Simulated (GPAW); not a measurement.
Here is a GPAW 26.7.0 calculation.

Contents of run.py:

```python
from ase.calculators.mixing import SumCalculator
from ase.eos import EquationOfState
from ase.io import Trajectory
from ase.spacegroup import crystal
from ase.units import GPa
from dftd4.ase import DFTD4
from gpaw import GPAW, PW

# Si 4a
# C 4c
atoms = crystal(['Si', 'C'],
                basis=[[0.0, 0.0, 0.0],
                       [0.25, 0.25, 0.25]],
                spacegroup=216, setting=1,  # F-43m
                cellpar=[4.358, 4.358, 4.358, 90.0, 90.0, 90.0],
                primitive_cell=True)

traj = Trajectory('eos.traj', 'w')
volumes, energies = [], []
for x in [0.94, 0.96, 0.98, 1.0, 1.02, 1.04, 1.06]:
    a = atoms.copy()
    a.set_cell(atoms.cell * x**(1 / 3), scale_atoms=True)
    calc = GPAW(mode=PW(800),
                xc='MGGA_X_SCAN+MGGA_C_SCAN',
                kpts={'size': (10, 10, 10), 'gamma': True},
                occupations={'name': 'fermi-dirac', 'width': 0.05},
                nbands=11,
                convergence={'density': 1e-05, 'energy': 1e-05},
                maxiter=150,
                txt=f'eos-{x:.2f}.txt')
    a.calc = SumCalculator([calc, DFTD4(method='scan')])
    energies.append(a.get_potential_energy())
    volumes.append(a.get_volume())
    p = -a.get_stress()[:3].mean() / GPa
    calc.write(f'eos-{x:.2f}.gpw')
    traj.write(a)
    print(f'{x:.2f} {volumes[-1]:10.4f} A^3 {energies[-1]:14.6f} eV {p:9.3f} GPa', flush=True)

v0, e0, B = EquationOfState(volumes, energies, eos='birchmurnaghan').fit()
print(f'V0 = {v0:.4f} A^3, E0 = {e0:.6f} eV, B0 = {B / GPa:.2f} GPa')
```

Potentials or basis: GPAW PAW data sets (gpaw-data 1.2.1), pw.

Run with:

```sh
$ OMP_NUM_THREADS=1 python run.py
```

**Question.** Estimate the bulk modulus.

**Answer.** 230 GPa (rough).

**Question.** What does it give for the equilibrium volume?

**Answer.** 10.31 Å³/atom (rough: see the caveat).

Energy against volume, from the lowest point:
| volume (Å³/atom) | energy (meV/atom) |
| --- | --- |
| 9.725 | 26.27 |
| 9.932 | 10.69 |
| 10.139 | 2.20 |
| 10.346 | 0.00 |
| 10.553 | 3.81 |
| 10.760 | 13.02 |
| 10.967 | 26.98 |

Caveat: the PAW data sets were made with another functional, which shifts forces and pressure a little.

The SCAN+D4 equation of state behind this (2 atoms in its input) took 4.3 min (wall time) on one thread of Intel Xeon Platinum 8259CL (Skylake/Cascade Lake). The host was shared with other jobs, which can slow a run.
